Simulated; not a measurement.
Computed with an electronic-structure code, DFT PBE, scalar-relativistic, plane waves, PAW. All cells share a 420 eV cutoff and Γ-centred k meshes spaced at most about 0.3 Å⁻¹ (about 0.25 or finer for metals, 2π included). No cell keeps a magnetic moment.

All energies are static (0 K, no zero-point motion).

Problem. Which of these relaxed structures of Cr3B4 is the lowest in energy?
1.

```
Cr B
1.0
     2.86425    0.00000    0.00000
    -1.43213    2.48051    0.00000
     0.00000    0.00000    8.42269
Cr B
3 4
Cartesian
  0.0000 0.0000 1.4428
  0.0000 0.0000 6.9799
  0.0000 0.0000 4.2113
  0.0000 1.6537 2.8589
  1.4321 0.8268 5.5638
  1.4321 0.8268 8.4165
  0.0000 1.6537 0.0062
```

2.

```
Cr B
1.0
     2.96122    0.00000    0.00000
    -1.48061    2.56449    0.00000
     0.00000    0.00000    7.83323
Cr B
3 4
Cartesian
  0.0000 0.0000 2.8584
  0.0000 0.0000 4.9748
  0.0000 0.0000 0.0000
  0.0000 1.7097 6.3363
  0.0000 1.7097 1.4969
  1.4806 0.8548 1.4969
  1.4806 0.8548 6.3363
```

Solution. 2. The other, cell 1, lies 74 meV/atom higher. Forms: cell 2 P6/mmm; cell 1 P-3m1. Counting B atoms around Cr (those within 1.25 times the shortest such distance or 1.15 times the sum of covalent radii, 1.27 where that leaves under three; a slash parts the counts of unlike sites): cell 2 has Cr 6/12; cell 1 has Cr 6/9. Cell 2 and cell 1 both hold B–B nets. Both come from invented guesses. The lowest form computed isn't among them: it has space group Immm (No. 71), 8.0 Å³/atom, is reached from a cell as deposited in COD and lies 201 meV/atom below the best shown.

Cells relaxed within their symmetry can be saddle points. Some structure types and database cells were kept out of the candidates from the start, so a known form may be missing.
